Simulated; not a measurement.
A first try at a phonon calculation by linear response of GaP, space group P6_3mc, using the program, Python API.

`gap.xyz`
```text
4
Lattice="3.84171888 0.0 0.0 -1.92085944 3.32702615 0.0 0.0 0.0 6.33293273" Properties=species:S:1:pos:R:3 pbc="T T T"
Ga    1.92085946    1.10900871    3.16681145
Ga   -0.00000002    2.21801744    0.00034508
P     1.92085946    1.10900871    5.53463812
P    -0.00000002    2.21801744    2.36817176
```

`dfpt.py`:
```python
"""DFPT phonons of GaP."""

from pathlib import Path

import dft as az
import numpy as np


def main() -> None:
    gap = az.Crystal.from_extxyz("old_gap.xyz")

    job = (
        gap.calculation()
        .functional("lda")
        .occupations("fixed")
        .basis(550)
        .kpoints(6, 6, 4)
        .phonons("dfpt")
    )
    outcome = job.run(threads=1, pin="off", runs_dir="runs")
    ph = outcome.phonons

    print("Gamma modes (1/cm):", " ".join(f"{w:.1f}" for w in ph.gamma_omega_inv_cm))
    print("in meV:", " ".join(f"{w * 0.1239842:.2f}" for w in ph.gamma_omega_inv_cm))


if __name__ == "__main__":
    main()
```

```console
$ python dfpt.py
Traceback (most recent call last):
  File "dfpt.py", line 28, in <module>
    main()
    ~~~~^^
  File "dfpt.py", line 10, in main
    gap = az.Crystal.from_extxyz("old_gap.xyz")
  ...
FileNotFoundError: [Errno 2] No such file or directory: 'old_gap.xyz'
```
(Library frames cut from the traceback.)

Find the fault and give the corrected script.

The fault: the structure file's name is wrong. Mended:

`dfpt.py`:
```python
"""DFPT phonons of GaP."""

from pathlib import Path

import dft as az
import numpy as np


def main() -> None:
    gap = az.Crystal.from_extxyz("gap.xyz")

    job = (
        gap.calculation()
        .functional("lda")
        .occupations("fixed")
        .basis(550)
        .kpoints(6, 6, 4)
        .phonons("dfpt")
    )
    outcome = job.run(threads=1, pin="off", runs_dir="runs")
    ph = outcome.phonons

    print("Gamma modes (1/cm):", " ".join(f"{w:.1f}" for w in ph.gamma_omega_inv_cm))
    print("in meV:", " ".join(f"{w * 0.1239842:.2f}" for w in ph.gamma_omega_inv_cm))


if __name__ == "__main__":
    main()
```

After the fix:

```console
$ python dfpt.py
Gamma modes (1/cm): 0.0 0.0 0.0 78.0 78.0 225.9 340.5 340.5 348.0 351.6 351.6 358.1
in meV: 0.00 0.00 0.00 9.68 9.68 28.01 42.21 42.21 43.15 43.59 43.59 44.39
```

The cell isn't relaxed first, so the values belong to this volume. No non-analytic term is added, so at the zone centre the longitudinal optical modes of a polar crystal aren't split off. The structure comes from a database of computed cells and needn't be a stable or known phase. The structure is taken as given; imaginary modes can come from an unrelaxed or unstable start. Run time: 2.2 min on 1 thread of Arm Neoverse N1, with other jobs on the host, peak memory 0.78 GiB.
